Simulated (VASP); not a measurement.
Write the native input for VASP 6.6.1 that does the following.

| Item | Value |
| --- | --- |
| Task | relaxation of cell and atoms |
| Functional | PBEsol |
| Potentials or basis | VASP PAW PBE potentials, release 64 (Mg, Na_pv, F) |
| Cutoff | 600 eV |
| k mesh | 6 × 6 × 6 |
| Occupations | gaussian, width 0.02 eV |
| Spin | no spin polarisation |
| Ladder | gaps |
| Further INCAR settings | ALGO = Normal; EDIFF = 1e-06; IBRION = 2; EDIFFG = -0.01; NSW = 40; ISIF = 3 |

The structure of NaMgF3 lies in POSCAR:

```
NaMgF3
1.0
    3.9508390000      0.0000000000      0.0000000000
    0.0000000000      3.9508390000      0.0000000000
    0.0000000000      0.0000000000      3.9508390000
Mg Na F
1 1 3
Direct
    0.5000000000      0.5000000000      0.5000000000
    0.0000000000      0.0000000000      0.0000000000
    0.0000000000      0.5000000000      0.5000000000
    0.5000000000      0.0000000000      0.5000000000
    0.5000000000      0.5000000000      0.0000000000
```

The cell comes from a database or a generator and needn't be the stable form of this composition.

One way to write it, as run:

INCAR

```
SYSTEM = NaMgF3
PREC = Accurate
ENCUT = 600
EDIFF = 1E-6
ISMEAR = 0
SIGMA = 0.02
LREAL = .False.
LASPH = .True.
NELM = 60
ALGO = Normal
ISIF = 3
LWAVE = .False.
LCHARG = .False.
GGA = PS
IBRION = 2
NSW = 40
EDIFFG = -0.01
KPAR = 2
```

KPOINTS

```
regular mesh
0
Gamma
  6 6 6
  0 0 0
```

Potentials or basis: VASP PAW PBE potentials, release 64 (Mg, Na_pv, F).

Command:

```console
$ cat potpaw_PBE.64/Mg/POTCAR potpaw_PBE.64/Na_pv/POTCAR potpaw_PBE.64/F/POTCAR > POTCAR
$ mpirun -np 2 vasp_std > vasp.out
```

It gave:

The relaxed volume is 11.84 Å³/atom and the relaxed cell is a = 3.898 Å, b = 3.898 Å, c = 3.898 Å, α = 90.00°, β = 90.00°, γ = 90.00°. The space group after relaxing (to 0.05 Å) is Pm-3m (No. 221). The energy gained by relaxing is 4.8 meV/atom and the ionic steps are 3. The pressure after relaxing is -0.1 GPa and the band gap on the k mesh is 6.01 eV, indirect (least direct gap 6.47 eV).

Caveat: the PAW data sets were made with another functional, which shifts forces and pressure a little.

Wall time 33 s on 2 MPI ranks on AMD EPYC 7R13 Processor (Zen 3), with other jobs on the host, peak memory 0.17 GiB a rank.
